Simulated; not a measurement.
An input for LiH3O2

The cell (12 atoms) is LiH3O2 in the coordinates of a database entry, unrelaxed (space group C2/m). Forces or pressure are large there, so the entry is far from the computed equilibrium and may be faulty or of a sample under other conditions. Source: COD entry 2106174, which need not be the ambient phase.

All numbers below come from DFT, PBE, PAW, plane waves, scalar-relativistic in a development build ahead of 0.2.0.

```yaml
crystal:
  lattice:
    - [3.685, -4.13, 0.0]
    - [3.685, 4.13, 0.0]
    - [-1.10672, 0.0, 2.99187]
  atoms:
    - { symbol: H, position: [0.989, 0.225, 0.004] }
    - { symbol: H, position: [0.775, 0.011, 0.996] }
    - { symbol: H, position: [0.011, 0.775, 0.996] }
    - { symbol: H, position: [0.225, 0.989, 0.004] }
    - { symbol: O, position: [0.7934, 0.2066, 0.0] }
    - { symbol: O, position: [0.2066, 0.7934, 0.0] }
    - { symbol: Li, position: [0.6526, 0.3474, 0.5] }
    - { symbol: Li, position: [0.3474, 0.6526, 0.5] }
    - { symbol: H, position: [0.237, 0.237, 0.631] }
    - { symbol: H, position: [0.763, 0.763, 0.369] }
    - { symbol: O, position: [0.2857, 0.2857, 0.3952] }
    - { symbol: O, position: [0.7143, 0.7143, 0.6048] }
hamiltonian:
  xc: pbe
  pseudopotentials: { kind: paw }
basis:
  ecutwfc: 420
kpoints:
  mp_grid: { grid: [3, 3, 6] }
scf:
  occupations: { method: fermi_dirac, width: 0.05 }
  lower_state_search: "off"
  mixing: { betta: 0.3 }
output:
  forces: true
  stress: true
```

Gaps of semilocal functionals run low against measured ones.

Launched as:
```sh
dft run input.yaml --threads 2 --pin off --max-ram 5120MiB --backend cpu --events-out ev --progress --plain --runs-dir out
```

Machine: 2 threads of Intel(R) Xeon(R) Platinum 8559C (Emerald Rapids) (shared host).

Does the program run this input?

No, it refuses it: YAML parse error: error: line 29 column 13: unknown field `betta`, expected one of algorithm, preconditioner, beta, beta_mag, beta_mag_transverse, tau, ndim, q_tf, eps_inf, rho_ref, vacuum_switching, restart, globalisation, spin_hold, negative_modes [...]

What has to change?

The fault: misspelt key scf.mixing.betta. The key is scf.mixing.beta. Without it the same cell converges in 7 iterations, with a gap of 3.85 eV on the k-mesh.
